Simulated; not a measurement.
The system is YTiGe.

```
Y Ge Ti
1.0
     4.04900    0.00000    0.00000
     0.00000    4.04900    0.00000
     0.00000    0.00000    7.63000
Y Ge Ti
2 2 2
Direct
  0.00000 0.50000 0.34200
  0.50000 0.00000 0.65800
  0.00000 0.50000 0.74300
  0.50000 0.00000 0.25700
  0.50000 0.50000 0.00000
  0.00000 0.00000 0.00000
```

```yaml
Program: an electronic-structure code
Task: single point
Functional: PBE
Potentials_or_basis: built-in PAW
Cutoff: "420 eV (not typed: the program's choice for these potentials)"
k_mesh: 7 × 7 × 4
Occupations: fermi-dirac, width 0.05 eV
Spin: no spin polarisation
```

On this cell: pressure 0.9 GPa; largest force 0.617 eV/Å; band gap on the k mesh none (metal or under the smearing width).

The same run follows on a disturbed copy (atoms moved at random, drawn with an rms of 0.05 Å):

```xyz
6
Lattice="4.0490 0.0000 0.0000 0.0000 4.0490 0.0000 0.0000 0.0000 7.6300" Properties=species:S:1:pos:R:3 pbc="T T T"
Y     0.0047    2.0013    2.6155
Y     2.0096    0.0039    4.9882
Ge    0.0375    1.9636    5.6867
Ge    2.0122   -0.0357    1.9422
Ti    1.9996    1.9861    0.0318
Ti    0.0231    0.0595   -0.0145
```

What changes?

The energy (extrapolated to zero smearing) moves by +8.6 meV/atom; pressure 1.0 GPa; largest force 0.816 eV/Å; band gap on the k mesh none (metal or under the smearing width).

Forces in eV/Å, atoms in the order of the input:
```
Y   -0.095  0.015  0.015
Y    0.256 -0.302  0.165
Ge  -0.303  0.480  0.483
Ge   0.090  0.159 -0.517
Ti   0.324  0.410 -0.252
Ti  -0.272 -0.762  0.106
```

Stress tensor (GPa, compression positive):
```
 0.86 -0.13  0.15
-0.13  1.17 -0.26
 0.15 -0.26  0.96
```

Of two timed runs behind this (PBE single point; inputs of 6 atoms), the shorter needed 1.6 s of wall time and the longer 9.4 s, on 2 threads of AMD EPYC 9B45 (Zen 5). Launch command: `dft run input.yaml --threads 2 --pin off --max-ram 5120MiB --backend cpu --events-out ev --progress --plain --runs-dir out`. The hosts were shared with other jobs. The program was a development build.
